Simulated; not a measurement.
# TiB: work and stress of cleavage

Level of theory: DFT PBE, scalar-relativistic, plane waves, PAW. The runs took a 420 eV cutoff, a Γ-centred 13×9×4 mesh and Gaussian smearing (0.15 eV). No spin polarisation. Energies are free energies at this smearing, counted from the undisturbed cell; pressure is positive in compression.

Reference structure (relaxed at this level; it needn't be the usual structure):

```
Ti B
1.0
     0.00000   -3.05244    0.00000
     0.00000    0.00000   -4.56781
    12.22774    0.00000    0.00000
Ti B
8 8
Direct
  0.75000 0.87766 0.03691
  0.75000 0.87766 0.53691
  0.25000 0.12234 0.35939
  0.25000 0.12234 0.85939
  0.25000 0.37766 0.10939
  0.25000 0.37766 0.60939
  0.75000 0.62234 0.28691
  0.75000 0.62234 0.78691
  0.75000 0.40119 0.96309
  0.75000 0.40119 0.46309
  0.25000 0.59881 0.43321
  0.25000 0.59881 0.93321
  0.25000 0.90119 0.18321
  0.25000 0.90119 0.68321
  0.75000 0.09881 0.21309
  0.75000 0.09881 0.71309
```

The cut lies on the cell's a–b face, a (1 0 0) plane (indices in the standard cell, whose axes needn't be the Cartesian ones shown) of area 13.94 Å², between layers 0.90 Å apart. Vector c is lengthened by d along the normal with the atoms' Cartesian places fixed: one unrelaxed cut a cell. The traction is positive where the two halves pull on each other.

| d (Å) | energy (J/m²) | traction (GPa) |
| --- | --- | --- |
| -0.30 | 1.04 | -77.6 |
| 0.00 | 0.00 | 0.0 |
| 0.25 | 0.46 | 32.7 |
| 0.50 | 1.47 | 45.7 |
| 1.00 | 3.76 | 41.6 |
| 2.00 | 6.48 | 14.5 |
| 3.00 | 7.22 | 2.9 |
| 6.00 | 7.42 | 0.1 |

**Question.** What are the work of separation and the cleavage stress, and do they fit the universal binding curve?

**Answer.** The energy levels off near W ≈ 7.42 J/m² (the traction is down to 0.1 GPa), the energy of the two unrelaxed faces, 3.71 J/m² each on average. The largest sampled traction is 45.7 GPa at d = 0.50 Å, and a parabola through it and its two neighbours peaks at σ_max ≈ 48.9 GPa, d ≈ 0.70 Å. The curve E = W[1 − (1 + d/ℓ)exp(−d/ℓ)] peaks in traction at d = ℓ with σ_max = W/(eℓ); with 1 J/m² per Å = 10 GPa this W and σ_max give ℓ = 0.56 Å. A parabola through that curve at the same three d peaks at 0.64 Å, against 0.70 Å here, a fair fit. Real crystals break at far lower stress, because cracks concentrate it, and on the plane of lowest W, which needn't be this one.

The cut is rigid; relaxing the faces lowers these energies and usually the stresses.

In a metal these slopes depend on the k mesh and the smearing.

Cost: 8 runs of about 21 core-minutes in all, on AMD EPYC 7B13 (Zen 3) (shared hosts).